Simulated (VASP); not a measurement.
YbAs:

```xyz
2
Lattice="0.0000 2.8490 2.8490 2.8490 0.0000 2.8490 2.8490 2.8490 0.0000" Properties=species:S:1:pos:R:3 pbc="T T T"
Yb    0.0000    0.0000    0.0000
As    2.8490    2.8490    2.8490
```

- Program: VASP 6.6.1
- Task: relaxation of cell and atoms
- Functional: PBE
- Potentials or basis: VASP PAW PBE potentials, release 64 (Yb, As)
- Cutoff: 520 eV
- k mesh: 12 × 12 × 12
- Occupations: gaussian, width 0.1 eV
- Spin: no spin polarisation

At the start: pressure 3.7 GPa; volume 23.12 Å³/atom.

Problem. Where does the relaxation end?

Solution. Over 3 steps the energy falls by 15.0 meV/atom and the volume is 24.47 Å³/atom (+5.8 %); space group Fm-3m (No. 225, to 0.05 Å).

The path:
```tsv
step	energy change (eV)	largest force (eV/Å)	pressure (GPa)	volume (Å³)
1	0.0000	0.0000	3.72	46.25
2	-0.0263	0.0000	-1.21	49.94
3	-0.0301	0.0000	0.00	48.93
```

Final structure:
```
Yb As
1.0
     0.00000    2.90305    2.90305
     2.90305    0.00000    2.90305
     2.90305    2.90305    0.00000
Yb As
1 1
Direct
  0.00000 0.00000 0.00000
  0.50000 0.50000 0.50000
```

Caveat: without U or exact exchange the f levels are misplaced, which can close gaps and shift moments and volumes.

The PBE cell relaxation behind this (2 atoms in its input) took 6.6 min (wall time) on one MPI rank of Intel Xeon 6975P-C (Granite Rapids). Launch command: `mpirun -np 1 vasp_std > vasp.out`. The host was shared with other jobs.
